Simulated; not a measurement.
## How much do the gradients of BaH₂ depend on the method?

Cell: a computed structure from the Materials Project (it need not be an observed phase), taken as it stands.

Space group Pnma (No. 62); a = 6.8428, b = 4.1783, c = 7.8908 Å.

| site | Wyckoff | site symmetry | x | y | z |
| --- | --- | --- | --- | --- | --- |
| Ba | 4c | .m. | 0.7605 | 0.2500 | 0.3871 |
| H5 | 4c | .m. | 0.5282 | 0.2500 | 0.6808 |
| H9 | 4c | .m. | 0.3549 | 0.7500 | 0.9284 |

One atom of each set is listed.

First run. All values are calculated (DFT, PBE, plane waves and PAW, scalar-relativistic, 420 eV cutoff, Γ-centred 4×7×4 k-points, Fermi–Dirac smearing 0.02 eV), not measured.

| site | V_zz (10²¹ V/m²) | η |
| --- | --- | --- |
| Ba | 5.09 | 0.88 |
| H5 | -0.027 | 0.34 |
| H9 | 0.057 | 0.52 |

Second run. The same atoms and settings, except that the functional is r2SCAN and the cutoff is 500 eV.

(1) Given the first result, estimate the second.

## Answers

(1) 

```tsv
site	V_zz	η	change of V_zz
Ba	5.24	0.84	+0.15
H5	-0.028	0.36	0.00
H9	0.058	0.51	0.00
```

The largest change of V_zz is on Ba, from 5.09 to 5.24. In per cent, |V_zz| changes by +3 on Ba (all sites that start above 0.5).

Without spin–orbit coupling (the program notes it for Ba) the gradients can shift by some per cent, and by up to a factor of two, as the program warns.

Cost: of two timed runs behind this (inputs of 12 atoms), the shorter took 22 s of wall time and the longer 50 s, on one thread of Arm Neoverse V1. Launch command: `dft run input.yaml --threads 1 --pin off --max-ram 2560MiB --backend cpu --events-out ev --progress --plain --runs-dir out`. The hosts were shared with other jobs. The program was a development build.
